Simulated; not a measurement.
The system is TaC.

```
Ta C
1.0
     0.00000    2.22300    2.22300
     2.22300    0.00000    2.22300
     2.22300    2.22300    0.00000
Ta C
1 1
Cartesian
  0.0000 0.0000 0.0000
  2.2230 2.2230 2.2230
```

```yaml
Program: an electronic-structure code
Task: relaxation of cell and atoms
Functional: PBEsol
Dispersion: D3(BJ)
Potentials_or_basis: all-electron LAPW, scalar-relativistic
Basis_error_allowed: 0.001 eV/atom
k_mesh: 10 × 10 × 10
Occupations: fermi-dirac, width 0.05 eV
Spin: no spin polarisation
```

At the start: volume 10.99 Å³/atom.

**Question.** Where does the relaxation end?

**Answer.** Over 5 steps the energy falls by 7.3 meV/atom and the volume is 10.71 Å³/atom (-2.5 %); space group Fm-3m (No. 225, to 0.05 Å).

Step by step:
```
step  energy change (eV)  largest force (eV/Å)  volume (Å³)
   1              0.0000                0.0000        21.97
   2             -0.0098                0.0000        21.13
   3             -0.0147                0.0000        21.44
   4             -0.0147                0.0000        21.43
   5             -0.0147                0.0000        21.43
```

Final structure:
```yaml
crystal:
  lattice:
    - [0.00000, 2.20453, 2.20453]
    - [2.20453, 0.00000, 2.20453]
    - [2.20453, 2.20453, 0.00000]
  atoms:
    - { symbol: Ta, position: [0.00000, 0.00000, 0.00000] }
    - { symbol: C, position: [0.50000, 0.50000, 0.50000] }
```

Cost: the PBEsol+D3(BJ) cell relaxation behind this (2 atoms in its input) took 27 s of wall time on one thread of Arm Neoverse V2, with a peak memory of 0.34 GiB. The command was `dft run input.yaml --threads 1 --pin off --max-ram 3072MiB --backend cpu --events-out ev --progress --plain --runs-dir out`. The host was shared, so the time is rough. The program was a development build.
